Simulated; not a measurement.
The calculation used DFT PBE, scalar-relativistic, plane waves, PAW. Cutoff 420 eV, Γ-centred meshes of about 0.25 Å⁻¹ or finer for metals and 0.3 Å⁻¹ for insulators (2π included), Gaussian smearing. Collinear spin where magnetic atoms keep a moment.

Temperature and zero-point effects are left out.

Two forms of FeSb were relaxed alike.

A. (ferromagnetic moments up to 1.4 μB)

```yaml
crystal:
  lattice:
    - [4.02609, 0.00000, 0.00000]
    - [-2.01305, 3.48670, 0.00000]
    - [0.00000, 0.00000, 5.00416]
  atoms:
    - { symbol: Fe, position: [0.00000, 0.00000, 0.00000] }
    - { symbol: Fe, position: [0.00000, 0.00000, 0.50000] }
    - { symbol: Sb, position: [0.33333, 0.66667, 0.25000] }
    - { symbol: Sb, position: [0.66667, 0.33333, 0.75000] }
```

B. (ferromagnetic moments up to 2.5 μB)

```yaml
crystal:
  lattice:
    - [3.17607, 0.00000, 0.00000]
    - [0.00000, 3.17607, 0.00000]
    - [0.00000, 0.00000, 7.86370]
  atoms:
    - { symbol: Fe, position: [0.00000, 0.50000, 0.57359] }
    - { symbol: Fe, position: [0.50000, 0.00000, 0.42641] }
    - { symbol: Sb, position: [0.00000, 0.50000, 0.21500] }
    - { symbol: Sb, position: [0.50000, 0.00000, 0.78500] }
```

**Question.** Which form is favoured at zero pressure, and by what margin per atom?

**Answer.** A is lower, by 62 meV/atom. A has the nickel arsenide type, space group P6_3/mmc (No. 194), 17.6 Å³/atom and no gap on its mesh; B has space group P4/nmm (No. 129), 19.8 Å³/atom and no gap. Counting Sb atoms around Fe (those within 1.25 times the shortest such distance or 1.15 times the sum of covalent radii), A has Fe 6 and B has Fe 5. In A, around Fe lie 2 Fe at 2.50 Å and 6 Sb at 2.64 Å; Sb is surrounded by 6 Fe at 2.64 Å. In B, Fe has 4 Fe at 2.53 Å, 5 Sb at 2.79–2.82 Å and 4 Fe at 3.18 Å; Sb has 5 Fe at 2.79–2.82 Å and 4 Sb at 3.18 Å. Both come from trial cells of a structure search. The search's lowest cell is the arrangement of A with opposed moments up to 1.7 μB, 21 meV/atom below it. A has the structure into which a cell as deposited in COD relaxes.

No dispersion correction is applied, so the spacing and binding between layers, chains or molecules are poorly described (P4/nmm), and this can change margins and order among such cells. Spin–orbit coupling, which can matter for Sb, is left out. The magnetic state reached may not be the lowest. Cells relaxed within their symmetry can be saddle points. Some structure types and database cells were kept out of the candidates from the start, so a known form may be missing.

Time and hardware: 5 of the runs behind this (PBE cell relaxation; inputs of 4 to 8 atoms) took 2.6 to 14 min of wall time each (median 3.5 min), on one thread of Arm Neoverse V1. Launch command: `dft run input.yaml --threads 1 --pin off --max-ram 2560MiB --backend cpu --events-out ev --progress --plain --runs-dir out`. The hosts were shared, so the times are rough. The program was a development build.
